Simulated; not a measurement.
**TeRh: stiffness from a series of strains**

```
CELL_PARAMETERS angstrom
3.99000 0.00000 0.00000
-1.99500 3.45544 0.00000
0.00000 0.00000 5.66000
ATOMIC_POSITIONS crystal
Te 0.33333 0.66667 0.25000
Te 0.66667 0.33333 0.75000
Rh 0.00000 0.00000 0.00000
Rh 0.00000 0.00000 0.50000
```

Atoms are numbered in the order listed.

The conventional cell has a = 3.990 Å, b = 3.990 Å, c = 5.660 Å, α = 90.00°, β = 90.00°, γ = 120.00°. Around Te (atom 1) lie 6 Rh at 2.70 Å. Around Rh (atom 3) lie 6 Te at 2.70 Å and 2 Rh at 2.83 Å.

The cell is COD entry 9008916, as deposited and not checked against the literature; nothing was relaxed.

Spin–orbit coupling is left out, though it moves levels of the heavy atoms by tenths of an eV or more.

Computed with DFT, PBEsol, all-electron LAPW, scalar-relativistic.

Numerical set-up: a Γ-centred 10×10×6 k mesh, Fermi–Dirac smearing of 0.05 eV, basis error target 1 meV/atom, no spin polarisation.

The strain is applied along the Cartesian axes of the cell as listed (the other components stay zero). Fractional coordinates are held (clamped ions).

σ is the change of stress from the unstrained cell, whose pressure is -0.21 GPa (positive in compression); in σ tension is positive, so slopes are stress–strain coefficients at that pressure. In a metal the k mesh adds noise.

Only quantities that a quadratic follows smoothly over the whole series are listed; rougher ones are left out.

```csv
εzz,σzz (GPa),σxx (GPa)
-0.0200,-5.03,-2.20
-0.0100,-2.40,-1.07
0.0000,0.00,0.00
0.0200,4.17,2.01
```

Fit the series and read off the stiffness at zero strain.

Least-squares fits y = p0 + p1 x + p2 x² to the rows give σzz (GPa): p1 = 230, p2 = -1100; σxx (GPa): p1 = 105, p2 = -240. So C33 = 230 GPa and C13 = 105 GPa, for these axes.

One run, at εzz = 0.0100, is withheld. Predict its row.

The fits give 2.19, 1.03; the run gave 2.19, 1.03.

Cost: 5 timed runs behind this (inputs of 4 atoms) took 34 s to 1.7 min of wall time each (median 99 s), on one thread of AMD EPYC 9R45 (Zen 5) or Arm Neoverse V1. Launch command: `dft run input.yaml --threads 1 --pin off --max-ram 4096MiB --backend cpu --events-out ev --progress --plain --runs-dir out`. The hosts were shared with other jobs. The program was a development build.
